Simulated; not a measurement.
Runs of the program on SnS. It takes space group Cmcm (No. 63, orthorhombic). The conventional cell has a = 4.148 Å, b = 11.480 Å, c = 4.177 Å, α = 90.00°, β = 90.00°, γ = 90.00°. Sn (site symmetry m2m) has 5 S at 2.63 to 2.96 Å as nearest neighbours. S (site symmetry m2m) has 5 Sn at 2.63 to 2.96 Å as nearest neighbours. Measurements of this composition are mostly on another form, of space group No. 62.

| level | gap on the mesh (eV) | pressure (GPa) | largest force (eV/Å) |
| --- | --- | --- | --- |
| PBEsol0 | 1.81 | -5.0 | 0.78 |
| HF | (b) | (c) | (d) |
| B3LYP | 1.79 | 0.9 | (a) |
| HSE06 | 1.24 | -3.0 | 0.70 |

Alike in all rows: task band structure; potentials or basis built-in PAW; no spin polarisation; cell as given; k mesh 4 × 4 × 4; cutoff (eV) 420; smearing fermi-dirac 0.05 eV.

**Question.** Fill in the values left out.

**Answer.** (a) 0.65; (b) 5.68; (c) 2.7; (d) 1.18.

Caveats: the k mesh misses the band edges, so the gap on the mesh is wider than the one along the path; spin-orbit coupling is left out, which moves the levels of the heavy elements; the cell was measured hot, at 905 K; the PAW data sets come from PBE, with cores solved anew for the run's functional, which leaves a small shift of forces and pressure; the thresholds are loose for stress; forces of over 1 eV/Å show positions far from the minimum, so gaps and moduli don't describe the material at rest (some runs).

A k mesh can miss the band edges, and the runs leave out spin-orbit coupling on Sn.

Wall time of the runs with 4 atoms in the input: PBEsol0 band structure, 17 min; HSE06 band structure, 18 min; B3LYP band structure, 22 min; HF band structure, 29 min. They ran on 2 threads of Intel Xeon at 2.5 GHz (Skylake/Cascade Lake). Launch command: `dft run input.yaml --threads 2 --pin off --max-ram 5632MiB --backend cpu --events-out ev --progress --plain --runs-dir out`. Each time covers all that its run computed. The hosts were shared with other jobs. The program was a development build.
